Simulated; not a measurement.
# CaSi2 (P-3m1): notebook

The runs below take CaSi2 through relaxation of cell and atoms, with LDA, PBEsol.

Everything below comes from runs of the program. Logs are shortened: lines on timing, memory, paths and dates and some standing lists are left out, and cuts for length are marked.

**1. The crystal as given**

It takes space group P-3m1 (No. 164, trigonal). Conventional cell: a = 3.850 Å, b = 3.850 Å, c = 5.200 Å, α = 90.00°, β = 90.00°, γ = 120.00°. Ca (site symmetry -3m) has 6 Si at 3.04 Å as nearest neighbours. Si (site symmetry 3m) is surrounded by 3 Si at 2.45 Å.

Measurements of this composition are mostly on another form, of space group No. 166.

**2. Relaxation of cell and atoms, LDA**

input.yaml reads:

```yaml
crystal:
  lattice:
    - [3.85, 0.0, 0.0]
    - [-1.925, 3.3341978046, 0.0]
    - [0.0, 0.0, 5.2]
  atoms:
    - { symbol: Ca, position: [0.0, 0.0, 0.0] }
    - { symbol: Si, position: [0.6666666667, 0.3333333333, 0.6] }
    - { symbol: Si, position: [0.3333333333, 0.6666666667, 0.4] }
hamiltonian:
  xc: lda
  pseudopotentials: { kind: paw }
kpoints:
  mp_grid: { grid: [8, 8, 5] }
scf:
  occupations: { method: fermi_dirac, width: 0.05 }
output:
  forces: true
  stress: true
relax:
  f_tol: 0.01
  max_steps: 40
  cell: { stress_tol: 0.05 }
```

Potentials or basis: built-in PAW.

Started as:

```sh
dft run input.yaml --threads 2 --pin off --max-ram 5632MiB --backend cpu --events-out ev --progress --plain --runs-dir out
```

What it wrote:

```text
Warning: RAYON_NUM_THREADS=2 ignored (pool sized by the plan → 2); use --threads N
Engine: dft, x86_64-unknown-linux-gnu
Pseudopotentials: kind: paw
Pseudopotential: Ca, paw, valence charge 10, recommended cutoff 420 eV (normal), Ca.paw
Pseudopotential: Si, paw, valence charge 4, recommended cutoff 420 eV (normal), Si.paw
Functional definition: SPW92
  exchange = slater_x
  correlation = pw_c
Crystal: 3 atoms, lattice volume = 66.751 Å³
Basis set: ecut = 420 eV, 1301 PW (Γ)
Bands: 13, of which v1, the nominal top of the filled ones, is band 9 counted from 1 (8 counted from 0)
Symmetry: 12 space group operations
Space group: P-3m1 (ITA 164), of the structure as read, at distance tolerance 4.1e-5 Å
k-points: 40 of 320
Non-local potential: Ca, projectors of the file, l = 0: 3, l = 1: 2, l = 2: 2
Non-local potential: Si, projectors of the file, l = 0: 2, l = 1: 2, l = 2: 2
PAW form: soft (Blöchl's): semilocal exchange-correlation on the pseudo side does not see the compensation charge
PAW frozen core: Ca, regenerated for the run's functional, and the local potential with it (the file was generated under x = pbe(κ = 0.804, μ = 0.2195149727645171), c = pbe(β = 0.06672455060314922))
PAW frozen core: Si, regenerated for the run's functional, and the local potential with it (the file was generated under x = pbe(κ = 0.804, μ = 0.2195149727645171), c = pbe(β = 0.06672455060314922))
PAW one-centre angular grid: Ca, 110 points (default); XC on 64 Gauss nodes
PAW one-centre angular grid: Si, 110 points (default); XC on 64 Gauss nodes
Initial density: superposition of atomic densities (neutral atoms: chi_scale 0, normalization atom), corrected by the library's trained network
Initial wavefunctions: pseudopotential atomic-orbital guess
Functional: x = slater, c = lda
SCF iter   1: F=—  HF=-2991.039593 eV  |F-HF|=—  |Δ(HF+E_count)|=         —  Δρ=5.85e-3  dr2=1.79e-2  ethr=1.77e-3  ⟨swp⟩=7.3  Hψ=3825  notcnv=0
preconditioner: auto → none  [insulator: Δε(μ)=0.223 eV  Ē_g=6.484 eV  σ=0.050 eV  W_gap=0.65  n_scr=8 (ndim 8)  ℏωp=14.4 eV  f_vac=0.000  D(μ)=0.49/eV (n_scr^D=0)  ε∞_Penn≈5.9]
SCF iter   2: F=—  HF=-2991.036820 eV  |F-HF|=—  |Δ(HF+E_count)|=   2.77e-3  Δρ=2.70e-3  dr2=3.09e-3  ethr=9.92e-5  ⟨swp⟩=1.9  Hψ=944  notcnv=0
SCF iter   3: F=—  HF=-2991.036718 eV  |F-HF|=—  |Δ(HF+E_count)|=   1.02e-4  Δρ=7.47e-4  dr2=9.63e-4  ethr=1.72e-5  ⟨swp⟩=2.0  Hψ=805  notcnv=0
SCF iter   4: F=—  HF=-2991.036473 eV  |F-HF|=—  |Δ(HF+E_count)|=   2.45e-4  Δρ=1.38e-4  dr2=2.54e-5  ethr=5.35e-6  ⟨swp⟩=2.0  Hψ=668  notcnv=0
SCF iter   5: F=—  HF=-2991.036466 eV  |F-HF|=—  |Δ(HF+E_count)|=   6.55e-6  Δρ=3.46e-5  dr2=3.45e-7  ethr=1.41e-7  ⟨swp⟩=2.0  Hψ=689  notcnv=0
SCF iter   6: F=-2991.036466 eV  HF=-2991.036466 eV  |F-HF|=3.75e-9  |Δ(HF+E_count)|=   1.10e-7  Δρ=6.36e-6  dr2=1.25e-8  ethr=5.56e-10  ⟨swp⟩=4.0  Hψ=1705  notcnv=0
SCF 1 converged in 6 iterations: F = -2991.036466 eV  dr2 = 1.25e-8
relax step   1: F+E_penalty+E_count = -2991.03646634 eV  Δ(F+E_penalty+E_count) = +0.000e0 eV  max|allowed force component| = 8.422e-1 eV/Å  Δτ_max = 0.0000 Å  P = -4.755 GPa  Ω = 66.751 Å³  (6 SCF iters, dr2 threshold 1.00e-7 eV, accepted)
Crystal: 3 atoms, lattice volume = 63.604 Å³
Basis set: ecut = 420 eV, 1253 PW (Γ)
Initial density: handed on by an earlier stage of this run
Initial wavefunctions: those handed on with the density
iter 1 solved again at ethr=7.33e-5 eV; its pass at ethr=3.10e-3 eV (dr2=1.32e-2 eV) is discarded
SCF iter   1: F=—  HF=-2991.204612 eV  |F-HF|=—  |Δ(HF+E_count)|=         —  Δρ=3.15e-3  dr2=1.33e-2  ethr=7.33e-5  ⟨swp⟩=1.9  Hψ=4170  notcnv=0
preconditioner: auto → none  [metal: Δε(μ)=0.060 eV  Ē_g=6.778 eV  σ=0.050 eV  W_gap=0.29  n_scr=8 (ndim 8)  ℏωp=14.7 eV  f_vac=0.000  D(μ)=0.55/eV (n_scr^D=0)]
SCF iter   2: F=—  HF=-2991.201216 eV  |F-HF|=—  |Δ(HF+E_count)|=   3.40e-3  Δρ=1.69e-3  dr2=2.28e-3  ethr=7.33e-5  ⟨swp⟩=2.4  Hψ=869  notcnv=0
SCF iter   3: F=—  HF=-2991.200637 eV  |F-HF|=—  |Δ(HF+E_count)|=   5.79e-4  Δρ=7.79e-4  dr2=2.88e-4  ethr=1.27e-5  ⟨swp⟩=2.0  Hψ=769  notcnv=0
SCF iter   4: F=—  HF=-2991.200590 eV  |F-HF|=—  |Δ(HF+E_count)|=   4.71e-5  Δρ=1.93e-4  dr2=1.65e-5  ethr=1.60e-6  ⟨swp⟩=1.4  Hψ=564  notcnv=0
SCF iter   5: F=-2991.200588 eV  HF=-2991.200588 eV  |F-HF|=1.06e-8  |Δ(HF+E_count)|=   1.85e-6  Δρ=2.80e-5  dr2=2.36e-7  ethr=1.67e-9  ⟨swp⟩=3.4  Hψ=2159  notcnv=0
SCF 2 converged in 5 iterations: F = -2991.200588 eV  dr2 = 2.36e-7
relax step   2: F+E_penalty+E_count = -2991.20058794 eV  Δ(F+E_penalty+E_count) = -1.641e-1 eV  max|allowed force component| = 2.172e-1 eV/Å  Δτ_max = 0.0494 Å  P = -2.614 GPa  Ω = 63.604 Å³  energy of the carried Pulay correction = +4.729e-4 eV  (5 SCF iters, dr2 threshold 3.00e-7 eV, accepted)
Crystal: 3 atoms, lattice volume = 59.067 Å³
Basis set: ecut = 420 eV, 1143 PW (Γ)
iter 1 solved again at ethr=9.50e-5 eV; its pass at ethr=3.10e-3 eV (dr2=1.71e-2 eV) is discarded
SCF iter   1: F=—  HF=-2991.235183 eV  |F-HF|=—  |Δ(HF+E_count)|=         —  Δρ=3.06e-3  dr2=1.72e-2  ethr=9.50e-5  ⟨swp⟩=1.0  Hψ=4062  notcnv=0
preconditioner: auto → none  [insulator: Δε(μ)=0.210 eV  Ē_g=7.065 eV  σ=0.050 eV  W_gap=0.78  n_scr=8 (ndim 8)  ℏωp=15.3 eV  f_vac=0.000  D(μ)=0.33/eV (n_scr^D=0)  ε∞_Penn≈5.7]
SCF iter   2: F=—  HF=-2991.230159 eV  |F-HF|=—  |Δ(HF+E_count)|=   5.02e-3  Δρ=1.67e-3  dr2=2.40e-3  ethr=9.50e-5  ⟨swp⟩=2.6  Hψ=910  notcnv=0
SCF iter   3: F=—  HF=-2991.229431 eV  |F-HF|=—  |Δ(HF+E_count)|=   7.27e-4  Δρ=7.15e-4  dr2=1.93e-4  ethr=1.34e-5  ⟨swp⟩=2.1  Hψ=812  notcnv=0
SCF iter   4: F=—  HF=-2991.229367 eV  |F-HF|=—  |Δ(HF+E_count)|=   6.39e-5  Δρ=7.15e-5  dr2=1.76e-6  ethr=1.07e-6  ⟨swp⟩=2.1  Hψ=889  notcnv=0
SCF iter   5: F=-2991.229367 eV  HF=-2991.229367 eV  |F-HF|=3.47e-9  |Δ(HF+E_count)|=   1.85e-7  Δρ=2.15e-5  dr2=8.88e-8  ethr=1.67e-9  ⟨swp⟩=4.0  Hψ=1725  notcnv=0
SCF 3 converged in 5 iterations: F = -2991.229367 eV  dr2 = 8.88e-8
relax step   3: F+E_penalty+E_count = -2991.22936731 eV  Δ(F+E_penalty+E_count) = -2.878e-2 eV  max|allowed force component| = 1.866e-1 eV/Å  Δτ_max = 0.0013 Å  P = +1.666 GPa  Ω = 59.067 Å³  energy of the carried Pulay correction = +1.196e-3 eV  (5 SCF iters, dr2 threshold 3.00e-7 eV, accepted)
Crystal: 3 atoms, lattice volume = 60.575 Å³
Basis set: ecut = 420 eV, 1167 PW (Γ)
iter 1 solved again at ethr=5.95e-6 eV; its pass at ethr=3.10e-3 eV (dr2=1.07e-3 eV) is discarded
SCF iter   1: F=—  HF=-2991.239893 eV  |F-HF|=—  |Δ(HF+E_count)|=         —  Δρ=9.37e-4  dr2=1.09e-3  ethr=5.95e-6  ⟨swp⟩=2.1  Hψ=3890  notcnv=0
preconditioner: auto → none  [insulator: Δε(μ)=0.117 eV  Ē_g=7.073 eV  σ=0.050 eV  W_gap=0.52  n_scr=8 (ndim 8)  ℏωp=15.1 eV  f_vac=0.000  D(μ)=0.48/eV (n_scr^D=0)  ε∞_Penn≈5.5]
SCF iter   2: F=—  HF=-2991.239585 eV  |F-HF|=—  |Δ(HF+E_count)|=   3.08e-4  Δρ=4.88e-4  dr2=1.72e-4  ethr=5.95e-6  ⟨swp⟩=2.3  Hψ=732  notcnv=0
SCF iter   3: F=—  HF=-2991.239544 eV  |F-HF|=—  |Δ(HF+E_count)|=   4.09e-5  Δρ=2.19e-4  dr2=2.46e-5  ethr=9.55e-7  ⟨swp⟩=2.1  Hψ=702  notcnv=0
SCF iter   4: F=—  HF=-2991.239539 eV  |F-HF|=—  |Δ(HF+E_count)|=   5.29e-6  Δρ=7.46e-5  dr2=2.87e-6  ethr=1.36e-7  ⟨swp⟩=1.1  Hψ=523  notcnv=0
SCF iter   5: F=-2991.239538 eV  HF=-2991.239538 eV  |F-HF|=1.03e-8  |Δ(HF+E_count)|=   5.88e-7  Δρ=1.27e-5  dr2=7.38e-8  ethr=1.67e-9  ⟨swp⟩=3.0  Hψ=1919  notcnv=0
SCF 4 converged in 5 iterations: F = -2991.239538 eV  dr2 = 7.38e-8
relax step   4: F+E_penalty+E_count = -2991.23953814 eV  Δ(F+E_penalty+E_count) = -1.017e-2 eV  max|allowed force component| = 3.064e-2 eV/Å  Δτ_max = 0.0190 Å  P = -0.223 GPa  Ω = 60.575 Å³  energy of the carried Pulay correction = +9.502e-4 eV  (5 SCF iters, dr2 threshold 3.00e-7 eV, accepted)
Crystal: 3 atoms, lattice volume = 60.414 Å³
iter 1 solved again at ethr=8.13e-8 eV; its pass at ethr=3.10e-3 eV (dr2=1.46e-5 eV) is discarded
SCF iter   1: F=—  HF=-2991.239788 eV  |F-HF|=—  |Δ(HF+E_count)|=         —  Δρ=1.61e-4  dr2=1.64e-5  ethr=8.13e-8  ⟨swp⟩=2.5  Hψ=3824  notcnv=0
preconditioner: auto → none  [insulator: Δε(μ)=0.122 eV  Ē_g=7.077 eV  σ=0.050 eV  W_gap=0.53  n_scr=8 (ndim 8)  ℏωp=15.1 eV  f_vac=0.000  D(μ)=0.47/eV (n_scr^D=0)  ε∞_Penn≈5.6]
SCF iter   2: F=—  HF=-2991.239783 eV  |F-HF|=—  |Δ(HF+E_count)|=   5.46e-6  Δρ=6.23e-5  dr2=2.18e-6  ethr=8.13e-8  ⟨swp⟩=2.0  Hψ=681  notcnv=0
SCF iter   3: F=—  HF=-2991.239782 eV  |F-HF|=—  |Δ(HF+E_count)|=   6.35e-7  Δρ=2.37e-5  dr2=5.71e-7  ethr=1.21e-8  ⟨swp⟩=2.9  Hψ=831  notcnv=0
SCF iter   4: F=-2991.239782 eV  HF=-2991.239782 eV  |F-HF|=3.54e-9  |Δ(HF+E_count)|=   1.86e-7  Δρ=4.53e-6  dr2=9.13e-9  ethr=1.18e-9  ⟨swp⟩=4.0  Hψ=1611  notcnv=0
SCF 5 converged in 4 iterations: F = -2991.239782 eV  dr2 = 9.13e-9
relax step   5: F+E_penalty+E_count = -2991.23978191 eV  Δ(F+E_penalty+E_count) = -2.438e-4 eV  max|allowed force component| = 2.253e-3 eV/Å  Δτ_max = 0.0028 Å  P = +0.002 GPa  Ω = 60.414 Å³  energy of the carried Pulay correction = +9.762e-4 eV  (4 SCF iters, dr2 threshold 2.12e-7 eV, accepted)
Initial wavefunctions: pseudopotential atomic-orbital guess (no wavefunctions were taken with the density)
iter 1 solved again at ethr=2.29e-7 eV; its pass at ethr=3.10e-3 eV (dr2=4.12e-5 eV) is discarded
SCF iter   1: F=—  HF=-2991.239319 eV  |F-HF|=—  |Δ(HF+E_count)|=         —  Δρ=5.50e-5  dr2=1.79e-7  ethr=2.29e-7  ⟨swp⟩=3.0  Hψ=5143  notcnv=0
preconditioner: auto → none  [insulator: Δε(μ)=0.122 eV  Ē_g=7.076 eV  σ=0.050 eV  W_gap=0.53  n_scr=8 (ndim 8)  ℏωp=15.1 eV  f_vac=0.000  D(μ)=0.47/eV (n_scr^D=0)  ε∞_Penn≈5.6]
SCF iter   2: F=—  HF=-2991.239319 eV  |F-HF|=—  |Δ(HF+E_count)|=   5.97e-7  Δρ=2.72e-5  dr2=4.07e-8  ethr=9.92e-10  ⟨swp⟩=2.4  Hψ=860  notcnv=0
SCF iter   3: F=—  HF=-2991.239320 eV  |F-HF|=—  |Δ(HF+E_count)|=   1.44e-7  Δρ=2.82e-6  dr2=8.75e-9  ethr=2.26e-10  ⟨swp⟩=2.0  Hψ=873  notcnv=0
SCF iter   4: F=—  HF=-2991.239320 eV  |F-HF|=—  |Δ(HF+E_count)|=   2.08e-9  Δρ=7.02e-7  dr2=7.87e-11  ethr=4.86e-11  ⟨swp⟩=2.0  Hψ=669  notcnv=0
SCF iter   5: F=-2991.239320 eV  HF=-2991.239320 eV  |F-HF|=4.55e-13  |Δ(HF+E_count)|=  7.19e-11  Δρ=1.21e-7  dr2=2.56e-12  ethr=1.00e-12  ⟨swp⟩=5.5  Hψ=2113  notcnv=0
SCF 6 converged in 5 iterations: F = -2991.239320 eV  dr2 = 2.56e-12
relax step   6: F+E_penalty+E_count = -2991.23931953 eV  Δ(F+E_penalty+E_count) = +4.624e-4 eV  max|allowed force component| = 2.147e-3 eV/Å  Δτ_max = 0.0000 Å  P = -0.009 GPa  Ω = 60.414 Å³  stress off target by 1.21e-2 GPa  SCF on the basis re-selected at this cell (its energy is not comparable with the rows above)  (5 SCF iters)
basis re-selected at this cell: Δ(F+E_penalty+E_count) = +4.624e-4 eV, ΔP = -0.011 GPa vs the last step (what re-selecting the basis moved, of the pressure what is left beyond the Pulay correction that the steps carried, after the strain that the cell walked since its last selection, with what the two solves' SCF thresholds leave and, on support functions, any second-order correction that the steps lacked; it is no measure of the basis error at this ecutwfc). The dense FFT grid was sized anew with the basis: this SCF ran on 27×27×32 points, the steps before it on 27×27×36, so part of this shift can come from that change (see relax.cell in the input reference). This SCF's stress stands 1.21e-2 GPa from its target on what of the cell is left free (relax.cell.stress_tol is 5.00e-2 GPa) and its largest allowed force component is 2.15e-3 eV/Å (relax.f_tol is 1.00e-2 eV/Å): within both
SCF converged after 5 iterations
Free energy (F): -2991.239320 eV
Harris-Foulkes:  -2991.239320 eV  (|F-HF|=4.55e-13)
Internal energy: -2991.235324 eV  (E = F + TS)
E sigma→0 (E₀):  -2991.237322 eV
Entropy (-TS):   -0.003996 eV (-1.332 meV/atom)
Fermi energy:    8.317412 eV
--- Per-component energies (eV) ---
  E_band       = -110.254552
  E_kinetic    = 361.257919
  E_local      = -785.169868  (includes V_loc(G=0)·N_el)
  E_nonlocal   = 121.464308
  E_hartree    = 265.122309
  E_xc         = -246.514461
  E_vxc        = -266.424584  (∫ρ·V_xc dr)
  E_paw        = -1788.470050  (= ΣΔE_a)
  E_vpaw       = -71.626926  (= ΣTr[D̂ρ^β])
  E_aug_tail   = 0.000006  (compensation charges beyond the density's cutoff)
  E_ewald      = -919.377314
  E_core_change = 0.451827  (= ΣΔE_core)
  E_smearing   = -0.003996  (= −TS)
  E_closure    = -0.000000  (closes the sum)
  Σ components = -2991.239320   (vs F -2991.239320, Δ=0.00e0)
--- Forces (eV/Å), atoms counted from 1 ---
  atom   1  Ca     0.00000000     0.00000000     0.00000000
  atom   2  Si    -0.00000000    -0.00000000    -0.00214651
  atom   3  Si     0.00000000     0.00000000     0.00214651
  max |Σ_I F_I| component: 0.00e0 eV/Å
--- Stress (GPa, compression-positive) ---
       -0.012098      -0.000000      -0.000000
        0.000000      -0.012098      -0.000000
        0.000000      -0.000000      -0.003812
  P = ⅓ Tr σ = -0.0093 GPa (-0.093 kbar)
--- Relaxed structure (5 steps of the walk, 5 accepted, 1 SCFs on fresh bases) ---
  F+E_penalty+E_count = -2991.23931953 eV   max|allowed force component| = 2.147e-3 eV/Å   (the final SCF, on the basis selected at the relaxed cell)
  cell:  # Å, volume = 60.4140 Å³
    - [3.8428986573187927, 2.4371830008918686e-34, -9.748732003567474e-34]
    - [-1.9214493286593963, 3.3280478614071844, 9.19391896900967e-33]
    - [-1.1521228731437156e-33, 1.3023103191070928e-32, 4.723770238161987]
  atoms:
    - { symbol: Ca, position: [2.233965073972559e-33, 1.9254306005668257e-35, 2.224004456380521e-19] }
    - { symbol: Si, position: [0.6666666666666666, 0.33333333333333326, 0.586544213188603] }
    - { symbol: Si, position: [0.33333333333333326, 0.6666666666666665, 0.4134557868113968] }
```

Run time: 3.2 s. Hardware: 2 threads of Intel Xeon 6975P-C (Granite Rapids), shared host; peak memory 0.4 GiB.

Results:

| Item | Value |
| --- | --- |
| Free energy | -2991.2393 eV |
| Relaxed volume | 20.14 Å³/atom |
| Relaxed cell | a = 3.843 Å, b = 3.843 Å, c = 4.724 Å, α = 90.00°, β = 90.00°, γ = 120.00° |
| Space group after relaxing (to 0.05 Å) | P-3m1 (No. 164) |
| Energy gained by relaxing | 67.6 meV/atom |
| Ionic steps | 6 |
| Pressure after relaxing | 0.0 GPa |

Forces on the atoms (eV/Å):
```
Ca   0.000  0.000  0.000
Si   0.000  0.000 -0.002
Si   0.000  0.000  0.002
```

The path:
```
step  energy change (eV)  largest force (eV/Å)  volume (Å³)
   1              0.0000                0.8422        66.75
   2             -0.1641                0.2172        63.60
   3             -0.1929                0.1866        59.07
   4             -0.2031                0.0306        60.57
   5             -0.2033                0.0023        60.41
   6             -0.2029                0.0021        60.41
```

Final structure:
```yaml
crystal:
  lattice:
    - [3.84290, 0.00000, 0.00000]
    - [-1.92145, 3.32805, 0.00000]
    - [0.00000, 0.00000, 4.72377]
  atoms:
    - { symbol: Ca, position: [0.00000, 0.00000, 0.00000] }
    - { symbol: Si, position: [0.66667, 0.33333, 0.58654] }
    - { symbol: Si, position: [0.33333, 0.66667, 0.41346] }
```

Caveat: the plane-wave basis is chosen anew once the cell has moved, so the energies of steps on either side of that aren't comparable; the PAW data sets come from PBE, with cores solved anew for the run's functional, which leaves a small shift of forces and pressure. Zero-point motion and thermal expansion aren't in these numbers.

**3. Relaxation of cell and atoms, PBEsol**

input.yaml: that of step 2 with these lines changed.

```diff
@@ -10,3 +10,3 @@
 hamiltonian:
-  xc: lda
+  xc: pbesol
   pseudopotentials: { kind: paw }
```

Potentials or basis: built-in PAW.

Started as:

```sh
dft run input.yaml --threads 2 --pin off --max-ram 5632MiB --backend cpu --events-out ev --progress --plain --runs-dir out
```

What it wrote:

```text
Warning: RAYON_NUM_THREADS=2 ignored (pool sized by the plan → 2); use --threads N
Engine: dft, x86_64-unknown-linux-gnu
Pseudopotentials: kind: paw
Pseudopotential: Ca, paw, valence charge 10, recommended cutoff 420 eV (normal), Ca.paw
Pseudopotential: Si, paw, valence charge 4, recommended cutoff 420 eV (normal), Si.paw
Functional definition: PBEsol
  exchange = pbesol_x
  correlation = pbesol_c
Crystal: 3 atoms, lattice volume = 66.751 Å³
Basis set: ecut = 420 eV, 1301 PW (Γ), exchange–correlation on 54×54×72 points (8 copies of the dense FFT grid, shifted against one another)
Bands: 13, of which v1, the nominal top of the filled ones, is band 9 counted from 1 (8 counted from 0)
Symmetry: 12 space group operations
Space group: P-3m1 (ITA 164), of the structure as read, at distance tolerance 4.1e-5 Å
k-points: 40 of 320
Non-local potential: Ca, projectors of the file, l = 0: 3, l = 1: 2, l = 2: 2
Non-local potential: Si, projectors of the file, l = 0: 2, l = 1: 2, l = 2: 2
PAW form: soft (Blöchl's): semilocal exchange-correlation on the pseudo side does not see the compensation charge
[... 82 lines left out ...]
  E_nonlocal   = 116.756738
  E_hartree    = 268.299842
  E_xc         = -246.103681
  E_vxc        = -265.186697  (∫ρ·V_xc dr)
  E_paw        = -1834.495633  (= ΣΔE_a)
  E_vpaw       = -69.591155  (= ΣTr[D̂ρ^β])
  E_aug_tail   = 0.000007  (compensation charges beyond the density's cutoff)
  E_ewald      = -909.368584
  E_core_change = 0.181916  (= ΣΔE_core)
  E_smearing   = -0.004383  (= −TS)
  E_closure    = -0.000000  (closes the sum)
  Σ components = -3037.957518   (vs F -3037.957518, Δ=0.00e0)
--- Forces (eV/Å), atoms counted from 1 ---
  atom   1  Ca    -0.00000000    -0.00000000     0.00000000
  atom   2  Si     0.00000000     0.00000000     0.00077111
  atom   3  Si     0.00000000    -0.00000000    -0.00077111
  max |Σ_I F_I| component: 2.17e-19 eV/Å
--- Stress (GPa, compression-positive) ---
       -0.015094      -0.000000      -0.000000
       -0.000000      -0.015094       0.000000
       -0.000000       0.000000      -0.002470
  P = ⅓ Tr σ = -0.0109 GPa (-0.109 kbar)
--- Relaxed structure (5 steps of the walk, 5 accepted, 1 SCFs on fresh bases) ---
  F+E_penalty+E_count = -3037.95751792 eV   max|allowed force component| = 7.711e-4 eV/Å   (the final SCF, on the basis selected at the relaxed cell)
  cell:  # Å, volume = 62.4310 Å³
    - [3.8703696690405818, -6.092957502229671e-35, 4.874366001783737e-34]
    - [-1.9351848345202909, 3.3518384554259137, 1.695818019832901e-32]
    - [0.0, 2.732177099169383e-32, 4.812436788683118]
  atoms:
    - { symbol: Ca, position: [1.6733792333711098e-33, -6.739007101983895e-35, -8.236092143148846e-83] }
    - { symbol: Si, position: [0.6666666666666667, 0.33333333333333337, 0.5856161847986701] }
    - { symbol: Si, position: [0.33333333333333337, 0.6666666666666667, 0.4143838152013299] }
```

It took 3.5 s on 2 threads of Intel Xeon 6975P-C (Granite Rapids), shared host; peak memory 0.4 GiB.

Results:

```yaml
Free_energy: -3037.9575 eV
Relaxed_volume: 20.81 Å³/atom
Relaxed_cell: a = 3.870 Å, b = 3.870 Å, c = 4.812 Å, α = 90.00°, β = 90.00°, γ = 120.00°
Space_group_after_relaxing_to_0.05_Å: P-3m1 (No. 164)
Energy_gained_by_relaxing: 49.1 meV/atom
Ionic_steps: 6
Pressure_after_relaxing: 0.0 GPa
```

The path:
```csv
step,energy change (eV),largest force (eV/Å),volume (Å³)
1,0.0000,0.8657,66.75
2,-0.1266,0.1132,65.06
3,-0.1404,0.0908,61.02
4,-0.1475,0.0279,62.51
5,-0.1476,0.0007,62.43
6,-0.1474,0.0008,62.43
```

Final structure:
```yaml
crystal:
  lattice:
    - [3.87037, 0.00000, 0.00000]
    - [-1.93518, 3.35184, 0.00000]
    - [0.00000, 0.00000, 4.81244]
  atoms:
    - { symbol: Ca, position: [0.00000, 0.00000, 0.00000] }
    - { symbol: Si, position: [0.66667, 0.33333, 0.58562] }
    - { symbol: Si, position: [0.33333, 0.66667, 0.41438] }
```

Caveat: the plane-wave basis is chosen anew once the cell has moved, so the energies of steps on either side of that aren't comparable; the PAW data sets come from PBE, with cores solved anew for the run's functional, which leaves a small shift of forces and pressure.
